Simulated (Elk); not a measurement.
**In: Kohn–Sham core eigenvalues**

```xyz
1
Lattice="-1.6297 1.6297 2.4929 1.6297 -1.6297 2.4929 1.6297 1.6297 -2.4929" Properties=species:S:1:pos:R:3 pbc="T T T"
In    0.0000    0.0000    0.0000
```

The cell is the one relaxed in the Materials Project (mp-1055994), not relaxed further here; entries there can be hypothetical.

Computed with Elk 11.2.3 with local patches, DFT, PBE, all-electron APW+lo, Dirac cores, scalar-relativistic bands.

The runs use a Γ-centred 12×12×12 k mesh, Fermi–Dirac smearing of 0.0272 eV, R·Kmax = 8 on the mean sphere radius, lmax = 10, no spin polarisation; no run of a second program bears this one out, and levels, gaps and moments can depend on Elk's basis and start.

Levels are Kohn–Sham eigenvalues in eV below the Fermi level. Cores are solved by the Dirac equation on point nuclei, without Breit or QED terms; the bands are scalar-relativistic. These are initial-state values: measured binding energies are usually larger (except deep s levels of the heaviest atoms), while splittings and shifts carry over better.

In (sphere radius 2.60 bohr, 47.30 e inside): 1s 27733.3, 2s 4148.0, 2p1/2 3867.9, 2p3/2 3657.0, 3s 783.85, 3p1/2 670.83, 3p3/2 632.73, 3d3/2 432.92, 3d5/2 425.11, 4s 115.43

(1) What are the spin–orbit splittings of the core shells of In?

Answers

(1) 2p 210.9 eV, 3p 38.1 eV, 3d 7.8 eV.

Timing: the Elk run behind this took 39 s of wall time on one thread (processor not recorded). The command was `OMP_NUM_THREADS=1 elk`.
